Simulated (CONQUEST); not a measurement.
Crystal: GaP.

```
Ga P
1.0
     3.85409    0.00000    0.00000
     0.00000    3.85409    0.00000
     0.00000    0.00000    5.45050
Ga P
2 2
Direct
  0.00885 0.00717 0.99145
  0.50885 0.50717 0.49145
  0.00019 0.50025 0.24738
  0.50019 0.00025 0.74738
```

The cell isn't the ideal one: atoms moved at random, drawn with an rms of 0.05 Å.

Base run:

* Program: CONQUEST 1.3
* Functional: PBE
* Potentials or basis: PseudoDojo NC PBE, DZP, multi-site functions of range 5 bohr, grid cutoff 120 Ha
* k mesh: 7 × 7 × 5
* Occupations: fermi-dirac, width 0.05 eV
* Spin: no spin polarisation

Its results: band gap on the k mesh 2.32 eV; pressure 4.4 GPa; largest force 0.587 eV/Å.

Question: After a change of settings the same cell gave: band gap on the k mesh 1.51 eV; pressure 3.7 GPa; largest force 0.586 eV/Å. Which change was it?
A. potentials or basis from PseudoDojo NC PBE, DZP, multi-site functions of range 5 bohr, grid cutoff 120 Ha to PseudoDojo NC PBE, DZP, multi-site functions of range 6.5 bohr, grid cutoff 120 Ha
B. potentials or basis from PseudoDojo NC PBE, DZP, multi-site functions of range 5 bohr, grid cutoff 120 Ha to PseudoDojo NC PBE, SZ, grid cutoff 120 Ha
C. potentials or basis from PseudoDojo NC PBE, DZP, multi-site functions of range 5 bohr, grid cutoff 120 Ha to PseudoDojo NC PBE, DZP, multi-site functions of range 3 bohr, grid cutoff 120 Ha
D. potentials or basis from PseudoDojo NC PBE, DZP, multi-site functions of range 5 bohr, grid cutoff 120 Ha to PseudoDojo NC PBE, DZP, multi-site functions of range 8 bohr, grid cutoff 120 Ha

Answer: D.

Caveats: multi-site functions contract the basis, which raises the energy a little and makes forces and stress less exact; an odd mesh through Γ misses points on the zone boundary, where band edges often lie; the basis of atomic orbitals isn't converged, which shifts pressures, moduli and gaps; the box holds several primitive cells, so bands are folded and the points are those of the box's own zone (some runs).

Cost: 10 timed runs behind this (PBE single point) took 10 s to 2.6 min of wall time each (median 58 s), on one thread of Intel Xeon 6975P-C (Granite Rapids). Launch command: `Conquest`. The hosts were shared with other jobs, which can slow a run.
